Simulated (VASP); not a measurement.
YN: single point with r2SCAN

Crystal: YN.

```
Y N
1.0
     0.00000    2.64799    2.76715
     2.64799    0.00000    2.76715
     2.64799    2.64799    0.00000
Y N
1 1
Cartesian
  0.0000 0.0000 0.0000
  3.9720 3.9720 4.1507
```

The cell comes from a database or a generator and needn't be the stable form of this composition.

The cell isn't the ideal one: strain +0.0450 x Voigt [0, 0, 1, 0, 0, 0], atoms carried along.

* Program: VASP 6.6.1
* Task: single point
* Functional: r2SCAN
* Potentials or basis: VASP PAW PBE potentials, release 64 (Y_sv, N)
* Cutoff: 520 eV
* k mesh: 10 × 10 × 10
* Occupations: gaussian, width 0.05 eV
* Spin: no spin polarisation
* Dipole correction: no
* Further INCAR settings: ALGO = Normal; EDIFF = 1e-06; NBANDS = 15

The pressure is -6.5 GPa. The band gap on the k mesh is 2.32 eV, indirect (least direct gap 2.45 eV).

Stress tensor (GPa, compression positive):
```
-5.77  0.00  0.00
 0.00 -5.77  0.00
 0.00  0.00 -7.97
```

Levels at points of the mesh, in eV from the valence-band top:
| k point | band 5 | band 6 | band 7 | band 8 | band 9 | band 10 | band 11 | band 12 |
| --- | --- | --- | --- | --- | --- | --- | --- | --- |
| (0.00, 0.00, 0.00) | -12.51 | -1.49 | -1.41 | -1.41 | 2.32 | 5.50 | 5.94 | 8.34 |
| (0.50, 0.00, 0.00) | -11.83 | -1.54 | -1.05 | -0.88 | 4.58 | 6.00 | 6.05 | 6.95 |
| (0.50, 0.50, 0.00) | -11.57 | -2.45 | -0.01 | -0.01 | 2.44 | 5.37 | 7.22 | 7.57 |
| (0.50, 0.00, 0.50) | -11.63 | -2.42 | -0.14 | -0.06 | 2.64 | 5.44 | 7.26 | 7.54 |

Run time: 3.3 min on 1 thread of Intel(R) Xeon(R) Platinum 8488C (Sapphire Rapids) (shared host), peak memory 0.23 GiB.

Caveat: the PAW data sets were made with another functional, which shifts forces and pressure a little. A k mesh can miss the band edges.
